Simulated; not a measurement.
## PdAu: strain energy, fitted

PdAu, R-3m, a = 2.822 Å, c = 13.698 Å. The structure is a Materials Project entry; whether it is the stable form wasn't checked. The program: PBEsol, PAW, 420 eV, Γ-centred 15×15×4 mesh on 6 atoms, Gaussian smearing 0.10 eV; no spin polarisation. Series: strain along c alone, the other axes held, atoms fixed by symmetry; x is the strain in per cent. y is the free energy over the unstrained cell, V0 = 15.744 Å³/atom.

```
x (%) y (meV/atom)
 -6.0             ?
 -4.0         25.78
 -2.0          6.15
  0.0          0.00
  2.0          5.10
  4.0         19.63
  6.0         41.92
```

Fit y = c2 x² + c3 x³ to the other rows, turn c2 into a modulus, and predict the missing energy.

Least squares on the rows shown. y = 1.4279 x² − 0.044571 x³. In eV per unit strain² c2 is 14.28; this is C33 with relaxed ions (E = ½ C33 V0 ε²): 2 × 14.28 × 160.2 / (15.744) = 291 GPa. The unstrained cell keeps some stress along the strain, worth a slope of -0.09 meV/atom per %, which the form leaves out. At x = -6.0 the fit asked for gives 61.03 meV/atom. The run gave 61.39 meV/atom, so the fit is 0.36 meV/atom too low, within twice the rms miss on the fitted rows (0.22 meV/atom).

Spin–orbit coupling is left out, which can shift energies with elements as heavy as these.

Timing: 7 of the runs behind this (PBEsol single point; inputs of 6 atoms) took 30 to 33 s of wall time each (median 31 s), on one thread (processor not recorded). The program was a development build.
